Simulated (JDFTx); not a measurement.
MgSc under changes of volume

One of the cells (23.259 Å³/atom); the others are scaled copies at fixed shape and fractional positions:

```xyz
2
Lattice="3.5965 0.0000 0.0000 0.0000 3.5965 0.0000 0.0000 0.0000 3.5965" Properties=species:S:1:pos:R:3 pbc="T T T"
Sc    1.7982    1.7982    1.7982
Mg    0.0000    0.0000    0.0000
```

The cell comes from a database or a generator and needn't be the stable form of this composition.

* Program: JDFTx 1.7.0 (patched build)
* Functional: PBE
* Potentials or basis: PseudoDojo-SR-PBE-0.5-standard
* Cutoff: 1143 eV
* Density cutoff: 9143 eV
* k mesh: 7 × 7 × 7
* Occupations: fermi-dirac, width 0.05 eV
* Spin: no spin polarisation

```tsv
volume (Å³/atom)	energy over the lowest point (meV/atom)	pressure (GPa)
21.864	14.03	3.5
22.329	5.97	2.2
22.794	1.39	1.1
23.259	0.00	0.0
23.724	1.46	-0.9
24.189	?	?
24.655	12.00	-2.6
```

Problem. What does the run at 24.189 Å³/atom give?

Solution. Energy over the lowest point 5.54 meV/atom; pressure -1.8 GPa.

Worked out: A Birch-Murnaghan fit of order 3 (a polynomial in V^(-2/3)) to the other rows has its minimum at 23.25 Å³/atom with B0 = V·E''(V) = 50 GPa and B' = 3.9. It gives 5.54 meV/atom at 24.189 Å³/atom, against the run's 5.54, and -dE/dV = -1.8 GPa, against -1.8.

Energies are extrapolated to zero smearing.

Cost: 7 timed runs behind this (PBE equation of state; inputs of 2 atoms) took 43 s to 2.1 min of wall time each (median 44 s), on one thread of Arm Neoverse V2. Launch command: `jdftx -c 1 -i MgSc.in -o MgSc.out`. The hosts were shared with other jobs, which can slow a run.
